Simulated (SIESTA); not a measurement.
Crystal: CaS (Oldhamite).

```
CELL_PARAMETERS angstrom
0.00000 2.84300 2.84300
2.84300 0.00000 2.84300
2.84300 2.84300 0.00000
ATOMIC_POSITIONS crystal
Ca 0.00000 0.00000 0.00000
S 0.50000 0.50000 0.50000
```

* Program: SIESTA 5.4.2
* Task: single point
* Functional: PBE
* Potentials or basis: PseudoDojo 0.4 standard (PBE files)
* Basis: DZP (energy shift 0.002 Ry; d shell added on Ca)
* Grid cutoff: 800 Ry
* Energy shift: 0.002 Ry
* k mesh: 8 × 8 × 8
* Occupations: fermi-dirac, width 0.05 eV
* Spin: no spin polarisation

On this cell: pressure 0.7 GPa; largest force zero by symmetry; band gap on the k mesh 2.31 eV, indirect (least direct gap 3.14 eV).

The same run follows on a disturbed copy (atoms moved at random, drawn with an rms of 0.05 Å):

```
CELL_PARAMETERS angstrom
0.00000 2.84300 2.84300
2.84300 0.00000 2.84300
2.84300 2.84300 0.00000
ATOMIC_POSITIONS crystal
Ca 0.99501 0.00489 0.99739
S 0.51002 0.50189 0.49884
```

**Question.** What does the disturbed cell give?

**Answer.** The energy moves by +2.9 meV/atom; pressure 0.8 GPa; largest force 0.200 eV/Å; band gap on the k mesh 2.32 eV, indirect (least direct gap 3.14 eV).

Forces in eV/Å, atoms in the order of the input:
```
Ca  -0.015  0.162  0.117
S    0.015 -0.161 -0.117
```

Stress tensor (GPa, compression positive):
```
 0.71  0.00  0.00
 0.00  0.89 -0.03
 0.00 -0.03  0.81
```

Caveats: semicore shells carry a single zeta, which can move pressures by several GPa and volumes by a few percent; the basis of atomic orbitals isn't converged, which shifts pressures, moduli and gaps.

A k mesh can miss the band edges.

Time and hardware: of two timed runs behind this (PBE single point; inputs of 2 atoms), the shorter took 90 s of wall time and the longer 94 s, on one thread of Arm Neoverse N1. Launch command: `siesta CaS.fdf > CaS.out 2>&1`. The hosts were shared with other jobs.
